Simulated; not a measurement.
# TiAgSe₂, space group R3m: a charge-density difference against the sublattices

With the program through its Python package.

Typed at the interpreter:
```pycon
>>> import dft as az
>>> import numpy as np
>>> VECTORS = np.array([
...     [1.845851, 1.065702, 7.374789],
...     [-1.845851, 1.065702, 7.374789],
...     [0.0, -2.131405, 7.374789],
... ])
>>> SITES = [
...     ("Ti", (0.000362, 0.000362, 0.000362)),
...     ("Ag", (0.151116, 0.151116, 0.151116)),
...     ("Se", (0.266395, 0.266395, 0.266395)),
...     ("Se", (0.736827, 0.736827, 0.736827)),
... ]
>>> def on_lattice(cell):
...     crystal = az.Crystal(lattice=az.Lattice.of(cell))
...     for symbol, position in SITES:
...         crystal = crystal.atom(symbol, position)
...     return crystal
...
>>> # same cell, cutoff and mesh for the crystal and its parts
>>> def solve(crystal):
...     return (
...         crystal.calculation()
...         .scf(tolerance=1e-06, max_iterations=200)
...         .occupations("gaussian", width=200 * az.meV)
...         .functional("pbesol")
...         .basis(460, grid_basis="typed")
...         .kpoints(7, 7, 7)
...         .density()
...         .run(threads=1)
...     )
...
>>> whole = solve(on_lattice(VECTORS))
>>> difference = whole.density().channels[0].density_e_per_ang3.copy()
>>> binding = whole.report["free_energy_ev"]
>>> for element in ["Ti", "Ag", "Se"]:
...     part = az.Crystal(lattice=az.Lattice.of(VECTORS))
...     for symbol, position in SITES:
...         if symbol == element:
...             part = part.atom(symbol, position)
...     alone = solve(part)
...     difference -= alone.density().channels[0].density_e_per_ang3
...     binding -= alone.report["free_energy_ev"]
...     print(f"{element} sublattice: {alone.report['n_electrons']:g} electrons, {alone.report['n_iterations']} iterations")
...
Ti sublattice: 12 electrons, 7 iterations
Ag sublattice: 19 electrons, 6 iterations
Se sublattice: 32 electrons, 6 iterations
>>> voxel = abs(np.linalg.det(VECTORS)) / difference.size
>>> print(f"energy of the crystal less its unpolarised sublattices: {binding / len(SITES):.4f} eV/atom")
energy of the crystal less its unpolarised sublattices: -3.2017 eV/atom
>>> print(f"net charge of the difference {difference.sum() * voxel:.5f} e, charge rearranged {0.5 * np.abs(difference).sum() * voxel:.3f} e")
net charge of the difference 0.00000 e, charge rearranged 0.888 e
>>> print(f"extremes {difference.min():.4f} and {difference.max():.4f} e/A^3")
extremes -0.1301 and 0.1320 e/A^3
>>> for (symbol, position) in SITES:
...     index = tuple(int(round(p * n)) % n for p, n in zip(position, difference.shape))
...     print(f"  change of the pseudo-density at the grid point nearest {symbol}: {difference[index]:+.4f} e/A^3")
...
  change of the pseudo-density at the grid point nearest Ti: -0.1301 e/A^3
  change of the pseudo-density at the grid point nearest Ag: -0.0441 e/A^3
  change of the pseudo-density at the grid point nearest Se: -0.0590 e/A^3
  change of the pseudo-density at the grid point nearest Se: -0.0611 e/A^3
>>> profile = difference.mean(axis=(0, 1))
>>> print("planar mean along the third vector:", np.round(profile[:: max(len(profile) // 12, 1)], 4))
planar mean along the third vector: [ 0.0095  0.0059  0.0005 -0.0032 -0.0044 -0.003  -0.0007 -0.0004 -0.0031
 -0.0054 -0.0045 -0.0006  0.005   0.0093]
```

Caveats:
- These settings explore the input space; cutoff and mesh may be short of convergence.
- Spin is left out of this run.
- The mesh is modest for a metal, so energies can be off by several to tens of meV an atom and pressures by half a GPa or more; differences at equal mesh fare better.
- Densities and potentials on the grid are those of the valence electrons, and inside the cores they hang on the potentials used.
- The structure comes from a database of computed cells and needn't be a stable or known phase.
- Charge moved counts every rearrangement, bonding and polarisation too, and is no transfer between atoms; the bare sublattices are artificial references. Values near the nuclei depend on the potentials.
- Wall time of the script: 21 s on 1 thread of Arm Neoverse V1, with other jobs on the host, peak memory 0.52 GiB.
